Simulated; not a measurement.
# CdO (Monteponite) (Fm-3m): further runs

One crystal, CdO (Monteponite), is run at these levels: HSE03; tasks: band structure, single point, equation of state.

Everything below comes from runs of the program. Logs are shortened: lines on timing, memory, paths and dates and some standing lists are left out, and cuts for length are marked.

## (1) The crystal as given

Symmetry: Fm-3m, No. 225, cubic system. Conventional cell: a = 4.699 Å, b = 4.699 Å, c = 4.699 Å, α = 90.00°, β = 90.00°, γ = 90.00°. Around Cd (site symmetry m-3m) lie 6 O at 2.35 Å. O (site symmetry m-3m) is surrounded by 6 Cd at 2.35 Å.

## (2) Band structure, HSE03

Input file input.yaml:

```yaml
crystal:
  lattice:
    - [0.0, 2.3495, 2.3495]
    - [2.3495, 0.0, 2.3495]
    - [2.3495, 2.3495, 0.0]
  atoms:
    - { symbol: Cd, position: [0.0, 0.0, 0.0] }
    - { symbol: O, position: [0.5, 0.5, 0.5] }
hamiltonian:
  xc: { exchange: pbe, correlation: pbe, exx: { coeff: 0.25, omega: 0.3 } }
  pseudopotentials: { kind: paw }
kpoints:
  mp_grid: { grid: [6, 6, 6] }
  band_path:
    path:
      - [[0.0, 0.0, 0.0], [0.5, 0.0, 0.5], [0.5, 0.25, 0.75], [0.375, 0.375, 0.75], [0.0, 0.0, 0.0], [0.5, 0.5, 0.5], [0.625, 0.25, 0.625], [0.5, 0.25, 0.75], [0.5, 0.5, 0.5], [0.375, 0.375, 0.75]]
      - [[0.625, 0.25, 0.625], [0.5, 0.0, 0.5]]
    npoints: 4
scf:
  occupations: { method: fermi_dirac, width: 0.05 }
  n_extra_bands: 6
output:
  forces: true
  stress: true
  eigenvalues: true
  fatbands: false
```

Potentials or basis: built-in PAW.

The run is started by

```
> dft run input.yaml --threads 2 --pin off --max-ram 5632MiB --backend cpu --events-out ev --progress --plain --runs-dir out
```

Output:

```text
Warning: output.stress: scf.convergence.dr2_threshold = 1e-7 eV (the SCF's general default) is looser than the 2e-10 eV advised for a printed stress (1e-10 eV for each atom of the cell: 2). What an SCF threshold leaves in a stress goes as its square root, and in the free energy as the threshold itself, and one threshold admits the most on a small cell: of the crystals measured, under no hybrid functional and no lock of the moments, on runs that ended without the residual-converged pass, on stresses that held no estimate of that error, the worst erred by over 100 MPa in a component at 1e-7 eV an atom and by under 5 at 1e-10. Set scf.convergence.dr2_threshold to 2e-10 eV or tighter. The threshold is an SCF's pass mark: one that does not reach it within its budget of iterations ends unconverged, or closes short of it on a stop that the run arms, and scf.convergence.dr2_threshold's page says what that costs each kind of run
Warning: output.stress: scf.exx.energy_threshold = 1e-6 eV is looser than the 2e-8 eV advised for a stress under a hybrid functional (1e-8 eV for each atom of the cell: 2). Every SCF of the exchange loop can meet its threshold on dr2 while the loop round them stops early: no threshold on dr2 bounds what that leaves in the stress. Set scf.exx.energy_threshold to 2e-8 eV or tighter. The threshold is the loop's pass mark: a loop that does not reach it within its budget of cycles ends unconverged, and scf.exx.energy_threshold's page has the law
Warning: RAYON_NUM_THREADS=2 ignored (pool sized by the plan → 2); use --threads N
scf.n_extra_bands = 6 over 13 filled bands (N_el = 26.0): the run solves 19 bands
Engine: dft, x86_64-unknown-linux-gnu
Pseudopotentials: kind: paw
Pseudopotential: Cd, paw, valence charge 20, recommended cutoff 420 eV (normal), Cd.paw
Pseudopotential: O, paw, valence charge 6, recommended cutoff 420 eV (normal), O.paw
Functional definition: unnamed
  parameter a_1 = 0.25
  parameter omega_1 = 0.3/angstrom
  exchange = pbe_x + (-a_1)*pbe_x_sr(omega_1) + a_1*exact_x_sr(omega_1)
  correlation = pbe_c
Crystal: 2 atoms, lattice volume = 25.939 Å³
Basis set: ecut = 420 eV, 531 PW (Γ), exchange–correlation on 48×48×48 points (8 copies of the dense FFT grid, shifted against one another)
Bands: 19, of which v1, the nominal top of the filled ones, is band 13 counted from 1 (12 counted from 0)
Symmetry: 48 space group operations
Space group: Fm-3m (ITA 225), of the structure as read, at distance tolerance 3.0e-5 Å
k-points: 16 of 216
Non-local potential: Cd, projectors of the file, l = 0: 3, l = 1: 2, l = 2: 2, l = 3: 1
Non-local potential: O, projectors of the file, l = 0: 2, l = 1: 2, l = 2: 1
PAW form: soft (Blöchl's): semilocal exchange-correlation on the pseudo side does not see the compensation charge
PAW frozen core: Cd, regenerated for the run's functional, and the local potential with it (the file was generated under x = pbe(κ = 0.804, μ = 0.2195149727645171), c = pbe(β = 0.06672455060314922))
PAW frozen core: O, regenerated for the run's functional, and the local potential with it (the file was generated under x = pbe(κ = 0.804, μ = 0.2195149727645171), c = pbe(β = 0.06672455060314922))
PAW one-centre angular grid: Cd, 590 points (default); XC on 64 Gauss nodes
PAW one-centre angular grid: O, 110 points (default); XC on 96 Gauss nodes
Initial density: superposition of atomic densities (neutral atoms: chi_scale 0, normalization atom), corrected by the library's trained network
Initial wavefunctions: pseudopotential atomic-orbital guess
Functional: x = pbe(κ = 0.804, μ = 0.2195149727645171), c = pbe(β = 0.06672455060314922), warm-up for x = pbe(κ = 0.804, μ = 0.2195149727645171) + 0.25 (exact − pbe) at short range (hse, ω = 0.3 Å⁻¹), c = pbe(β = 0.06672455060314922)
SCF iter   1: F=—  HF=-8821.420001 eV  |F-HF|=—  |Δ(HF+E_count)|=         —  Δρ=8.94e-4  dr2=6.75e-5  ethr=1.77e-3  ⟨swp⟩=8.5  Hψ=1372  notcnv=0
preconditioner: auto → none  [insulator: Δε(μ)=1.528 eV  Ē_g=18.596 eV  σ=0.050 eV  W_gap=0.92  n_scr=14 (ndim 8)  ℏωp=30.9 eV  f_vac=0.000  D(μ)=0.18/eV (n_scr^D=0)]
SCF iter   2: F=—  HF=-8821.420139 eV  |F-HF|=—  |Δ(HF+E_count)|=   1.38e-4  Δρ=3.43e-4  dr2=7.63e-6  ethr=2.60e-7  ⟨swp⟩=4.2  Hψ=835  notcnv=0  defer=1
SCF iter   3: F=—  HF=-8821.420170 eV  |F-HF|=—  |Δ(HF+E_count)|=   3.12e-5  Δρ=1.48e-4  dr2=1.29e-6  ethr=2.93e-8  ⟨swp⟩=3.0  Hψ=561  notcnv=0
iter 4 solved again at ethr=2.60e-11 eV; its pass at ethr=4.98e-9 eV (dr2=6.75e-9 eV) is discarded
SCF iter   4: F=—  HF=-8821.420178 eV  |F-HF|=—  |Δ(HF+E_count)|=   7.24e-6  Δρ=8.88e-6  dr2=6.62e-9  ethr=2.60e-11  ⟨swp⟩=2.1  Hψ=1175  notcnv=0
SCF iter   5: F=—  HF=-8821.420178 eV  |F-HF|=—  |Δ(HF+E_count)|=   3.27e-9  Δρ=2.70e-6  dr2=1.07e-9  ethr=2.55e-11  ⟨swp⟩=3.0  Hψ=706  notcnv=0
SCF iter   6: F=-8821.420178 eV  HF=-8821.420178 eV  |F-HF|=4.18e-11  |Δ(HF+E_count)|=  3.38e-10  Δρ=5.76e-7  dr2=4.52e-11  ethr=4.10e-12  ⟨swp⟩=3.0  Hψ=577  notcnv=0
SCF 1 converged in 6 iterations: F = -8821.420178 eV  dr2 = 4.52e-11
Initial density: handed on by an earlier stage of this run
Initial wavefunctions: those handed on with the density
Functional: x = pbe(κ = 0.804, μ = 0.2195149727645171) + 0.25 (exact − pbe) at short range (hse, ω = 0.3 Å⁻¹), c = pbe(β = 0.06672455060314922)
Exchange kernel: α = 0.2500, screened, ω = 0.3000 Å⁻¹, Wigner–Seitz truncation, v(0) = 502.6362 eV·Å³, q-mesh 6×6×6, nearest image of the exchange supercell L = 19.94 Å, pair-density grid 15×15×15, without the augmentation charges, whose exchange is taken in its separable form by FFT convolution over the k-point mesh (sized by the pseudopotential files, 20×20×20 at the most), smooth part of the exact exchange by density-matrix convolution
Frozen-core exchange: fock
iter 1 solved again at ethr=1.24e-4 eV; its pass at ethr=1.00e-1 eV (dr2=3.23e-2 eV) is discarded
SCF iter   1: F=—  HF=-8824.817554 eV  |F-HF|=—  |Δ(HF+E_count)|=         —  Δρ=1.17e-2  dr2=3.30e-2  ethr=1.24e-4  ⟨swp⟩=3.4  Hψ=1315  notcnv=0
preconditioner: auto → none  [insulator: Δε(μ)=0.697 eV  Ē_g=20.844 eV  σ=0.050 eV  W_gap=1.00  n_scr=14 (ndim 8)  ℏωp=30.9 eV  f_vac=0.000  D(μ)=0.00/eV (n_scr^D=0)]
SCF iter   2: F=—  HF=-8824.809822 eV  |F-HF|=—  |Δ(HF+E_count)|=   7.73e-3  Δρ=7.24e-3  dr2=6.34e-3  ethr=1.15e-4  ⟨swp⟩=3.0  Hψ=668  notcnv=0
SCF iter   3: F=—  HF=-8824.818402 eV  |F-HF|=—  |Δ(HF+E_count)|=   8.58e-3  Δρ=3.42e-3  dr2=2.94e-3  ethr=2.05e-5  ⟨swp⟩=2.8  Hψ=611  notcnv=0
SCF iter   4: F=—  HF=-8824.817622 eV  |F-HF|=—  |Δ(HF+E_count)|=   7.80e-4  Δρ=8.53e-4  dr2=1.64e-4  ethr=1.09e-5  ⟨swp⟩=2.2  Hψ=523  notcnv=0
SCF iter   5: F=—  HF=-8824.817964 eV  |F-HF|=—  |Δ(HF+E_count)|=   3.42e-4  Δρ=9.40e-4  dr2=2.30e-4  ethr=3.38e-7  ⟨swp⟩=3.1  Hψ=613  notcnv=0
SCF iter   6: F=—  HF=-8824.817910 eV  |F-HF|=—  |Δ(HF+E_count)|=   5.37e-5  Δρ=3.05e-4  dr2=2.44e-5  ethr=3.38e-7  ⟨swp⟩=3.6  Hψ=598  notcnv=0
SCF iter   7: F=-8824.817902 eV  HF=-8824.817903 eV  |F-HF|=9.88e-7  |Δ(HF+E_count)|=   6.97e-6  Δρ=5.16e-5  dr2=6.86e-7  ethr=9.33e-8  ⟨swp⟩=2.9  Hψ=563  notcnv=0
SCF 2 stopped early in 7 iterations: F = -8824.817902 eV  dr2 = 6.86e-7
hybrid outer 1: dexx = +1.072e-2 eV, tail = 3.08e-5 eV
Exchange kernel: α = 0.2500, screened, ω = 0.3000 Å⁻¹, Wigner–Seitz truncation, v(0) = 502.6362 eV·Å³, q-mesh 6×6×6, nearest image of the exchange supercell L = 19.94 Å, pair-density grid 15×15×15, without the augmentation charges, whose exchange is taken in its separable form by FFT convolution over the k-point mesh (sized by the pseudopotential files, 20×20×20 at the most), smooth part of the exact exchange by density-matrix convolution
Frozen-core exchange: fock
SCF iter   1: F=—  HF=-8824.817859 eV  |F-HF|=—  |Δ(HF+E_count)|=         —  Δρ=5.81e-5  dr2=2.54e-7  ethr=5.93e-7  ⟨swp⟩=3.8  Hψ=744  notcnv=0
preconditioner: auto → none  [insulator: Δε(μ)=0.717 eV  Ē_g=20.792 eV  σ=0.050 eV  W_gap=1.00  n_scr=14 (ndim 8)  ℏωp=30.9 eV  f_vac=0.006  D(μ)=0.00/eV (n_scr^D=0)]
SCF iter   2: F=—  HF=-8824.817860 eV  |F-HF|=—  |Δ(HF+E_count)|=   3.02e-7  Δρ=4.01e-5  dr2=1.41e-7  ethr=8.52e-10  ⟨swp⟩=4.1  Hψ=755  notcnv=0
SCF iter   3: F=—  HF=-8824.817859 eV  |F-HF|=—  |Δ(HF+E_count)|=   3.70e-8  Δρ=1.47e-5  dr2=1.19e-8  ethr=5.08e-10  ⟨swp⟩=3.0  Hψ=554  notcnv=0
SCF iter   4: F=-8824.817859 eV  HF=-8824.817859 eV  |F-HF|=8.37e-11  |Δ(HF+E_count)|=   2.46e-9  Δρ=9.72e-7  dr2=3.38e-10  ethr=4.48e-11  ⟨swp⟩=3.1  Hψ=619  notcnv=0
SCF 3 converged in 4 iterations: F = -8824.817859 eV  dr2 = 3.38e-10
  Residual-converged pass: ⟨swp⟩=2.9  Hψ=551  notcnv=0  max |occ|·‖R‖ = 2.4e-6 eV (tolerance 2.4e-6 eV)  dr2=3.21e-10  dr2_onsite=1.98e-11  max |Δocc| = 9.6e-14
hybrid outer 2: dexx = +2.821e-7 eV, tail = 1.89e-8 eV, Δε = 2.94e-3 eV (about 8.56e-5 eV left of the loop's levels)
NSCF: frozen V_eff on 42 k-points
hybrid SCF converged: 2 outer / 11 inner (+6 warm-up), last move |dexx| = 2.82e-7 eV, tail = 1.89e-8 eV
Stability not checked: this state was not tested for a lower state beside it, because the functional holds exact exchange (a hybrid, or Hartree-Fock), whose exchange loop this test does not read (fock_operator; see scf.lower_state_search)
Free energy (F): -8824.817860 eV
Frozen-core exchange: fock
Harris-Foulkes:  -8824.817860 eV  (|F-HF|=8.37e-11)
Internal energy: -8824.817839 eV  (E = F + TS)
E sigma→0 (E₀):  -8824.817849 eV
Entropy (-TS):   -0.000021 eV (-0.010 meV/atom)
Fermi energy:    12.221899 eV
--- Per-component energies (eV) ---
  E_band       = -415.953047
  E_kinetic    = 681.930516
  E_local      = -3039.096362  (includes V_loc(G=0)·N_el)
  E_nonlocal   = 83.501603
  E_hartree    = 1411.187309
  E_xc         = -202.873365
  E_vxc        = -252.938138  (∫ρ·V_xc dr)
  E_exx        = -103.056319  (= α·E_x^exact, valence–valence)
  E_paw        = -4192.185902  (= ΣΔE_a)
  E_vpaw       = -505.615528  (= ΣTr[D̂ρ^β])
  E_aug_tail   = 0.002373  (compensation charges beyond the density's cutoff)
  E_ewald      = -3463.600073
  E_core_change = -0.627610  (= ΣΔE_core)
  E_smearing   = -0.000021  (= −TS)
  E_closure    = -0.000007  (closes the sum)
  Σ components = -8824.817860   (vs F -8824.817860, Δ=1.82e-12)
--- Forces (eV/Å), atoms counted from 1 ---
  atom   1  Cd    -0.00000000    -0.00000000     0.00000000
  atom   2  O      0.00000000    -0.00000000    -0.00000000
  max |Σ_I F_I| component: 2.32e-29 eV/Å
--- Stress (GPa, compression-positive) ---
        0.906891      -0.000000      -0.000000
        0.000000       0.906891      -0.000000
        0.000000       0.000000       0.906891
  P = ⅓ Tr σ = 0.9069 GPa (9.069 kbar)
--- Band table (eV; the first three rows and the last of 16) ---
  k-point 0: bands = ["-93.2471", "-53.0079", "-53.0079", "-53.0079", "-7.0937", "4.2999", "4.2999", "4.2999", "4.5535", "4.5535", "10.4150", "10.4150", "10.4150", "12.5180", "27.6367", "30.3112", "30.3112", "30.3112", "31.9694"]
  k-point 1: bands = ["-93.2468", "-53.0126", "-53.0086", "-53.0086", "-6.9041", "4.1850", "4.2427", "4.2427", "4.4891", "4.4891", "8.9755", "10.7789", "10.7789", "14.3922", "25.2575", "28.5989", "28.5989", "29.6469", "32.2799"]
  k-point 2: bands = ["-93.2462", "-53.0221", "-53.0100", "-53.0100", "-6.4965", "3.7595", "3.8439", "3.8439", "4.7160", "4.7160", "7.9106", "11.4665", "11.4665", "16.6029", "22.0383", "26.1886", "26.1886", "30.3421", "33.7823"]
  k-point 15: bands = ["-93.2455", "-53.0230", "-53.0179", "-53.0154", "-6.3584", "3.9984", "4.2575", "4.5004", "4.9933", "5.1844", "8.0617", "9.0539", "9.7852", "18.6749", "21.9868", "22.7695", "24.9916", "29.7910", "34.1792"]
```

It took 95 s on 2 threads of AMD EPYC 7B13 (Zen 3), shared host; peak memory 0.92 GiB.

Results:

```yaml
Free_energy: -8824.8179 eV
Pressure: 0.9 GPa
Band_gap_on_the_k_mesh: 0.72 eV, indirect (least direct gap 2.10 eV)
Band_gap_along_the_path: 0.72 eV, indirect (least direct gap 2.10 eV)
```

Levels at the corners of the path, in eV from the valence-band top:
```
point  band 9  band 10  band 11  band 12  band 13  band 14  band 15  band 16  band 17  band 18
    Γ   -7.25    -7.25    -1.39    -1.39    -1.39     0.72    15.84    18.51    18.51    18.51
    X   -6.81    -6.51    -4.53    -2.43    -2.43     5.38    10.13    12.47    15.15    15.15
    W   -6.81    -6.63    -3.18    -3.18    -1.91     7.60    10.42    10.42    12.33    20.12
    K   -6.90    -6.80    -3.61    -3.01    -1.34     6.98    10.05    10.17    14.68    17.19
    Γ   -7.25    -7.25    -1.39    -1.39    -1.39     0.72    15.84    18.51    18.51    18.51
    L   -6.96    -6.96    -4.08     0.00     0.00     5.65     9.05    13.41    13.41    19.39
    U   -6.90    -6.80    -3.61    -3.01    -1.34     6.98    10.05    10.17    14.68    17.19
    W   -6.81    -6.63    -3.18    -3.18    -1.91     7.60    10.42    10.42    12.33    20.12
    L   -6.96    -6.96    -4.08     0.00     0.00     5.65     9.05    13.41    13.41    19.39
    K   -6.90    -6.80    -3.61    -3.01    -1.34     6.98    10.05    10.17    14.68    17.19
    U   -6.90    -6.80    -3.61    -3.01    -1.34     6.98    10.05    10.17    14.68    17.19
    X   -6.81    -6.51    -4.53    -2.43    -2.43     5.38    10.13    12.47    15.15    15.15
```

Caveat: the pressure holds a Pulay correction of +0.5 GPa for the finite cutoff; the PAW data sets come from PBE, with cores solved anew for the run's functional, which leaves a small shift of forces and pressure; the thresholds are loose for stress.

[end of part 1 of 2]
